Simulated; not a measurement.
# TaN (P6_3/mmc): equation of state

How stiff is TaN in PBE, and what volume does it want? The cell is scaled to several volumes.

Everything below comes from runs of the program. Logs are shortened: lines on timing, memory, paths and dates and some standing lists are left out, and cuts for length are marked.

**1. Starting point**

Symmetry: P6_3/mmc, No. 194, hexagonal system. The conventional cell has a = 3.048 Å, b = 3.048 Å, c = 4.918 Å, α = 90.00°, β = 90.00°, γ = 120.00°. Ta (site symmetry -3m) has 6 N at 2.15 Å and 2 Ta at 2.46 Å as nearest neighbours. Around N (site symmetry -6m2) lie 6 Ta at 2.15 Å.

**2. Single point, PBE, 9.30 Å³/atom (volume scaled by 0.94)**

File input.yaml:

```yaml
crystal:
  lattice:
    - [2.9857802618, 0.0, 0.0]
    - [-1.4928901309, 2.5857615625, 0.0]
    - [0.0, 0.0, 4.8176042672]
  atoms:
    - { symbol: Ta, position: [0.0, 0.0, 0.0] }
    - { symbol: Ta, position: [0.0, 0.0, 0.5] }
    - { symbol: "N", position: [0.3333333333, 0.6666666667, 0.25] }
    - { symbol: "N", position: [0.6666666667, 0.3333333333, 0.75] }
hamiltonian:
  xc: pbe
  pseudopotentials: { kind: paw }
kpoints:
  mp_grid: { grid: [10, 10, 6] }
scf:
  occupations: { method: fermi_dirac, width: 0.05 }
output:
  forces: true
  stress: true
  eigenvalues: true
  write_density: true
  write_potential: true
  elf: true
  volumetric_format: npy
```

Potentials or basis: built-in PAW.

Command:

```sh
$ dft run input.yaml --threads 2 --pin off --max-ram 5632MiB --backend cpu --events-out ev --progress --plain --runs-dir out
```

Standard output:

```text
Warning: RAYON_NUM_THREADS=2 ignored (pool sized by the plan → 2); use --threads N
Engine: dft, x86_64-unknown-linux-gnu
Pseudopotentials: kind: paw
Pseudopotential: Ta, paw, valence charge 13, recommended cutoff 420 eV (normal), Ta.paw
Pseudopotential: N, paw, valence charge 5, recommended cutoff 420 eV (normal), N.paw
Functional definition: PBE
  parameter kappa = 0.804
  parameter beta = 0.06672455060314922
  exchange = pbe_x(kappa = kappa, mu = beta*pi^2/3)
  correlation = pbe_c(beta = beta)
Crystal: 4 atoms, lattice volume = 37.194 Å³
Basis set: ecut = 420 eV, 713 PW (Γ), exchange–correlation on 40×40×72 points (8 copies of the dense FFT grid, shifted against one another)
Bands: 22, of which v1, the nominal top of the filled ones, is band 18 counted from 1 (17 counted from 0)
Symmetry: 24 space group operations
Space group: P63/mmc (ITA 194), of the structure as read, at distance tolerance 3.3e-5 Å
k-points: 56 of 600
Non-local potential: Ta, projectors of the file, l = 0: 3, l = 1: 2, l = 2: 2, l = 3: 1
Non-local potential: N, projectors of the file, l = 0: 2, l = 1: 2, l = 2: 1
PAW form: soft (Blöchl's): semilocal exchange-correlation on the pseudo side does not see the compensation charge
PAW one-centre angular grid: Ta, 590 points (default); XC on 64 Gauss nodes
PAW one-centre angular grid: N, 110 points (default); XC on 64 Gauss nodes
Initial density: superposition of atomic densities (neutral atoms: chi_scale 0, normalization atom), corrected by the library's trained network
Initial wavefunctions: pseudopotential atomic-orbital guess
Functional: x = pbe(κ = 0.804, μ = 0.2195149727645171), c = pbe(β = 0.06672455060314922)
SCF iter   1: F=—  HF=-20632.369338 eV  |F-HF|=—  |Δ(HF+E_count)|=         —  Δρ=1.63e-2  dr2=4.46e-2  ethr=1.77e-3  ⟨swp⟩=6.0  Hψ=12541  notcnv=0  defer=6
automatic band count: the SCF goes on with 26 bands, as 22 were too few: the levels above may hold too much charge
preconditioner: auto → Kerker (q_TF=auto, 2.713 Å⁻¹)  [metal: Δε(μ)=0.049 eV  Ē_g=12.532 eV  σ=0.050 eV  W_gap=0.23  n_scr=10 (ndim 8)  ℏωp=27.2 eV  f_vac=0.000  D(μ)=1.95/eV (n_scr^D=22)]
SCF iter   2: F=—  HF=-20632.362151 eV  |F-HF|=—  |Δ(HF+E_count)|=   7.19e-3  Δρ=9.58e-3  dr2=1.47e-2  ethr=1.24e-4  ⟨swp⟩=1.1  Hψ=1913  notcnv=0  defer=39
SCF iter   3: F=—  HF=-20632.359160 eV  |F-HF|=—  |Δ(HF+E_count)|=   2.99e-3  Δρ=8.95e-4  dr2=2.16e-4  ethr=4.09e-5  ⟨swp⟩=1.5  Hψ=1656  notcnv=0  defer=39
SCF iter   4: F=—  HF=-20632.359152 eV  |F-HF|=—  |Δ(HF+E_count)|=   8.33e-6  Δρ=3.18e-4  dr2=1.38e-5  ethr=5.99e-7  ⟨swp⟩=2.0  Hψ=1940  notcnv=0  defer=39
SCF iter   5: F=—  HF=-20632.359169 eV  |F-HF|=—  |Δ(HF+E_count)|=   1.68e-5  Δρ=4.18e-5  dr2=5.91e-7  ethr=3.82e-8  ⟨swp⟩=2.3  Hψ=1947  notcnv=0  defer=39
SCF iter   6: F=-20632.359169 eV  HF=-20632.359169 eV  |F-HF|=1.99e-9  |Δ(HF+E_count)|=   1.19e-8  Δρ=9.40e-6  dr2=2.31e-8  ethr=2.78e-10  ⟨swp⟩=12.9  Hψ=9808  notcnv=0
SCF 1 converged in 6 iterations: F = -20632.359169 eV  dr2 = 2.31e-8
SCF converged after 6 iterations
Free energy (F): -20632.359169 eV
Harris-Foulkes:  -20632.359169 eV  (|F-HF|=1.99e-9)
Internal energy: -20632.343657 eV  (E = F + TS)
E sigma→0 (E₀):  -20632.351413 eV
Entropy (-TS):   -0.015511 eV (-3.878 meV/atom)
Fermi energy:    24.459202 eV
--- Per-component energies (eV) ---
  E_band       = 17.874408
  E_kinetic    = 1033.384725
  E_local      = -1066.855414  (includes V_loc(G=0)·N_el)
  E_nonlocal   = 127.939516
  E_hartree    = 385.692150
  E_xc         = -568.451202
  E_vxc        = -576.073709  (∫ρ·V_xc dr)
  E_paw        = -17054.187155  (= ΣΔE_a)
  E_vpaw       = -271.903211  (= ΣTr[D̂ρ^β])
  E_aug_tail   = 0.000639  (compensation charges beyond the density's cutoff)
  E_ewald      = -3489.866916
  E_smearing   = -0.015511  (= −TS)
  E_closure    = -0.000000  (closes the sum)
  Σ components = -20632.359169   (vs F -20632.359169, Δ=0.00e0)
--- Forces (eV/Å), atoms counted from 1 ---
  atom   1  Ta    -0.00000000     0.00000000     0.00000000
  atom   2  Ta    -0.00000000     0.00000000     0.00000000
  atom   3  N      0.00000000    -0.00000000    -0.00000000
  atom   4  N     -0.00000000     0.00000000     0.00000000
  max |Σ_I F_I| component: 1.85e-17 eV/Å
--- Stress (GPa, compression-positive) ---
       63.520259       0.000000      -0.000000
        0.000000      63.520259       0.000000
       -0.000000       0.000000     163.070436
  P = ⅓ Tr σ = 96.7037 GPa (967.037 kbar)
--- Band table (eV; the first three rows and the last of 56) ---
  k-point 0: bands = ["-44.3044", "-43.9196", "-12.9743", "-10.7154", "-10.7154", "-10.2604", "-10.2604", "-9.3700", "5.0541", "8.8091", "13.9414", "16.1313", "16.1313", "18.8714", "20.7055", "20.7055", "20.7389", "22.4802", "22.4802", "23.8205", "23.8205", "27.9107", "28.9086", "29.9935", "29.9935", "31.6776"]
  k-point 1: bands = ["-44.2791", "-43.9459", "-12.7720", "-10.6864", "-10.6864", "-10.2924", "-10.2924", "-9.6661", "5.2781", "8.4396", "14.4172", "16.3228", "16.3228", "18.8884", "20.0348", "20.0348", "20.8765", "22.7348", "22.7348", "24.4941", "24.4941", "28.3599", "28.7655", "29.3120", "29.3120", "31.0281"]
  k-point 2: bands = ["-44.2099", "-44.0175", "-12.1979", "-10.6061", "-10.6061", "-10.4219", "-10.3788", "-10.3788", "5.8748", "7.6159", "15.5408", "16.8785", "16.8785", "18.1717", "18.8543", "18.8543", "22.2045", "23.4673", "23.4673", "25.1977", "25.1977", "27.3084", "28.5839", "28.5839", "29.3678", "30.3945"]
  k-point 55: bands = ["-44.0374", "-44.0374", "-11.3010", "-11.3010", "-11.1000", "-11.1000", "-11.0873", "-11.0873", "7.5478", "7.5478", "15.7388", "15.7388", "17.1234", "17.1234", "18.4783", "18.4783", "23.8806", "23.8806", "25.9512", "25.9512", "27.3677", "27.3677", "30.1055", "30.1055", "33.5212", "33.5212"]
```

v_z.tsv:

```text
# z_ang	v_es[eV]	v_tot[eV]
# format = dft-planar-average/11
# xc	pbe
# density_cutoff_ev	1680
# datasets	Ta=:simpson_from_first_knot:soft	N=:simpson_from_first_knot:soft
# lattice	2.985780265	0.000000000	0.000000000
# lattice	-1.492890133	2.585761560	0.000000000
# lattice	0.000000000	0.000000000	4.817604267
# sites	4
# site	73	0.000000000	0.000000000	0.000000000
# site	73	0.000000000	0.000000000	2.408802134
# site	7	0.000000000	1.723841040	1.204401067
# site	7	1.492890133	0.861920520	3.613203200
0.000000	2.672569e0	-1.275176e1
0.133822	3.339233e0	-1.198440e1
0.267645	5.164994e0	-9.870122e0
0.401467	7.746971e0	-6.864803e0
0.535289	1.020399e1	-3.959159e0
0.669112	1.173394e1	-2.052717e0
[... 28 lines left out ...]
4.549960	5.164994e0	-9.870122e0
4.683782	3.339233e0	-1.198440e1
```

It took 4.1 s on 2 threads of Intel Xeon at 2.50GHz (Skylake/Cascade Lake), shared host; peak memory 0.38 GiB.

What came out:

- Free energy: -20632.3592 eV
- Pressure: 96.7 GPa
- Band gap on the k mesh: none (metal or under the smearing width)

Caveat: the pressure holds a Pulay correction of +0.6 GPa for the finite cutoff.

**3. Single point, PBE, 9.50 Å³/atom (volume scaled by 0.96)**

input.yaml: that of step 2 with these lines changed.

```diff
@@ -2,5 +2,5 @@
   lattice:
-    - [2.9857802618, 0.0, 0.0]
-    - [-1.4928901309, 2.5857615625, 0.0]
-    - [0.0, 0.0, 4.8176042672]
+    - [3.0068075762, 0.0, 0.0]
+    - [-1.5034037881, 2.6039717509, 0.0]
+    - [0.0, 0.0, 4.8515321756]
   atoms:
```

Potentials or basis: built-in PAW.

Command:

```sh
$ dft run input.yaml --threads 2 --pin off --max-ram 5632MiB --backend cpu --events-out ev --progress --plain --runs-dir out
```

It took 4.3 s on 2 threads of Intel Xeon at 2.50GHz (Skylake/Cascade Lake), shared host; peak memory 0.38 GiB.

The run converged. Its results:

```
Free energy            : -20632.8027 eV
Pressure               : 83.1 GPa
Band gap on the k mesh : none (metal or under the smearing width)
```

Caveat: the pressure holds a Pulay correction of +0.6 GPa for the finite cutoff.

**4. Single point, PBE, 9.69 Å³/atom (volume scaled by 0.98)**

input.yaml: that of step 3 with these lines changed.

```diff
@@ -2,5 +2,5 @@
   lattice:
-    - [3.0068075762, 0.0, 0.0]
-    - [-1.5034037881, 2.6039717509, 0.0]
-    - [0.0, 0.0, 4.8515321756]
+    - [3.0275448354, 0.0, 0.0]
+    - [-1.5137724177, 2.6219307443, 0.0]
+    - [0.0, 0.0, 4.8849920755]
   atoms:
@@ -21,5 +21 @@
   eigenvalues: true
-  write_density: true
-  write_potential: true
-  elf: true
-  volumetric_format: npy
```

Command:

```sh
$ dft run input.yaml --threads 2 --pin off --max-ram 5632MiB --backend cpu --events-out ev --progress --plain --runs-dir out
```

It took 3.4 s on 2 threads of Intel Xeon at 2.50GHz (Skylake/Cascade Lake), shared host; peak memory 0.37 GiB.

The run converged. Its results:

```
Free energy            : -20633.1819 eV
Pressure               : 70.7 GPa
Band gap on the k mesh : none (metal or under the smearing width)
```

Caveat: the pressure holds a Pulay correction of +0.6 GPa for the finite cutoff.

**5. Single point, PBE, 9.89 Å³/atom**

input.yaml: that of step 4 with these lines changed.

```diff
@@ -2,5 +2,5 @@
   lattice:
-    - [3.0275448354, 0.0, 0.0]
-    - [-1.5137724177, 2.6219307443, 0.0]
-    - [0.0, 0.0, 4.8849920755]
+    - [3.04800184, 0.0, 0.0]
+    - [-1.52400092, 2.63964703, 0.0]
+    - [0.0, 0.0, 4.91799978]
   atoms:
@@ -21 +21,5 @@
   eigenvalues: true
+  write_density: true
+  write_potential: true
+  elf: true
+  volumetric_format: npy
```

Command:

```sh
$ dft run input.yaml --threads 2 --pin off --max-ram 5632MiB --backend cpu --events-out ev --progress --plain --runs-dir out
```

It took 4.3 s on 2 threads of Intel Xeon at 2.50GHz (Skylake/Cascade Lake), shared host; peak memory 0.38 GiB.

Results (log left out):

- Free energy: -20633.5027 eV
- Pressure: 59.4 GPa
- Band gap on the k mesh: none (metal or under the smearing width)

Caveat: the pressure holds a Pulay correction of +0.6 GPa for the finite cutoff.

**6. Single point, PBE, 10.09 Å³/atom (volume scaled by 1.02)**

input.yaml: that of step 5 with these lines changed.

```diff
@@ -2,5 +2,5 @@
   lattice:
-    - [3.04800184, 0.0, 0.0]
-    - [-1.52400092, 2.63964703, 0.0]
-    - [0.0, 0.0, 4.91799978]
+    - [3.0681878709, 0.0, 0.0]
+    - [-1.5340939355, 2.6571286456, 0.0]
+    - [0.0, 0.0, 4.9505702642]
   atoms:
@@ -21,5 +21 @@
   eigenvalues: true
-  write_density: true
-  write_potential: true
-  elf: true
-  volumetric_format: npy
```

Potentials or basis: built-in PAW.

Command:

```sh
$ dft run input.yaml --threads 2 --pin off --max-ram 5632MiB --backend cpu --events-out ev --progress --plain --runs-dir out
```

Wall time 3.4 s (2 threads of Intel Xeon at 2.50GHz (Skylake/Cascade Lake), shared host); peak memory 0.37 GiB.

The run converged. Its results:

* Free energy: -20633.7709 eV
* Pressure: 49.2 GPa
* Band gap on the k mesh: none (metal or under the smearing width)

Caveat: the pressure holds a Pulay correction of +0.5 GPa for the finite cutoff.

**7. Single point, PBE, 10.29 Å³/atom (volume scaled by 1.04)**

input.yaml: that of step 6 with these lines changed.

```diff
@@ -2,5 +2,5 @@
   lattice:
-    - [3.0681878709, 0.0, 0.0]
-    - [-1.5340939355, 2.6571286456, 0.0]
-    - [0.0, 0.0, 4.9505702642]
+    - [3.0881117271, 0.0, 0.0]
+    - [-1.5440558635, 2.6743832112, 0.0]
+    - [0.0, 0.0, 4.9827177251]
   atoms:
```

Command:

```sh
$ dft run input.yaml --threads 2 --pin off --max-ram 5632MiB --backend cpu --events-out ev --progress --plain --runs-dir out
```

Run time: 3.6 s. Hardware: 2 threads of Intel Xeon at 2.50GHz (Skylake/Cascade Lake), shared host; peak memory 0.37 GiB.

It converged, with:

```
Free energy            : -20633.9908 eV
Pressure               : 40.0 GPa
Band gap on the k mesh : none (metal or under the smearing width)
```

Caveat: the pressure holds a Pulay correction of +0.5 GPa for the finite cutoff.

**8. Single point, PBE, 10.49 Å³/atom (volume scaled by 1.06)**

input.yaml: that of step 7 with these lines changed.

```diff
@@ -2,5 +2,5 @@
   lattice:
-    - [3.0881117271, 0.0, 0.0]
-    - [-1.5440558635, 2.6743832112, 0.0]
-    - [0.0, 0.0, 4.9827177251]
+    - [3.1077817588, 0.0, 0.0]
+    - [-1.5538908794, 2.6914179585, 0.0]
+    - [0.0, 0.0, 5.0144556364]
   atoms:
@@ -21 +21,5 @@
   eigenvalues: true
+  write_density: true
+  write_potential: true
+  elf: true
+  volumetric_format: npy
```

Command:

```sh
$ dft run input.yaml --threads 2 --pin off --max-ram 5632MiB --backend cpu --events-out ev --progress --plain --runs-dir out
```

Wall time 4.7 s (2 threads of Intel Xeon at 2.50GHz (Skylake/Cascade Lake), shared host); peak memory 0.38 GiB.

It converged, with:

| Property | Result |
| --- | --- |
| Free energy | -20634.1670 eV |
| Pressure | 31.5 GPa |
| Band gap on the k mesh | none (metal or under the smearing width) |

Caveat: the pressure holds a Pulay correction of +0.5 GPa for the finite cutoff.

**9. Equation of state, PBE**

Potentials or basis: built-in PAW.

No new run: the results of the series are fitted here.

Results:

- Equilibrium volume: 11.45 Å³/atom (rough: see the caveat)
- Bulk modulus at fixed shape and positions: 298 GPa (rough)

Energy against volume, from the lowest point:
| volume (Å³/atom) | energy (meV/atom) |
| --- | --- |
| 9.299 | 451.95 |
| 9.496 | 341.07 |
| 9.694 | 246.28 |
| 9.892 | 166.06 |
| 10.090 | 99.02 |
| 10.288 | 44.04 |
| 10.486 | 0.00 |

Caveat: the minimum lies near or beyond the end of the volumes run; the cell was scaled at fixed shape and fractional positions, which overstates the stiffness of a crystal with free parameters, most of all of layers and chains.
